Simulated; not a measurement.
The system is SbAs.

```xyz
2
Lattice="2.0327 1.1736 3.7166 -2.0327 1.1736 3.7166 0.0000 -2.3472 3.7166" Properties=species:S:1:pos:R:3 pbc="T T T"
Sb    0.0000    0.0000    8.5954
As    0.0000    0.0000    2.5544
```

The cell is a database's computed one.

Base run:

```yaml
Program: an electronic-structure code
Functional: PBE
Potentials_or_basis: built-in PAW
Cutoff: "420 eV (not typed: the program's choice for these potentials)"
k_mesh: 8 × 8 × 8
Occupations: fermi-dirac, width 0.05 eV
Spin: no spin polarisation
```

Its results: band gap on the k mesh none (metal or under the smearing width); pressure 1.1 GPa; largest force 0.162 eV/Å.

Problem. The run is repeated on the same cell with these changes: functional from PBE to BLYP. What comes out?

Solution. Band gap on the k mesh none (metal or under the smearing width); pressure 5.5 GPa; largest force 0.158 eV/Å.

BLYP binds less tightly than PBE, so the same cell stands under more pressure.

Caveats: spin-orbit coupling is left out, which moves the levels of the heavy elements (some runs); the PAW data sets come from PBE, with cores solved anew for the run's functional, which leaves a small shift of forces and pressure (some runs).

Of two timed runs behind this (inputs of 2 atoms), the shorter needed 5.1 s of wall time and the longer 6.1 s, on 2 threads of AMD EPYC 7B13 (Zen 3). For example: BLYP band structure, 5.1 s. The hosts were shared, so the times are rough. The program was a development build.
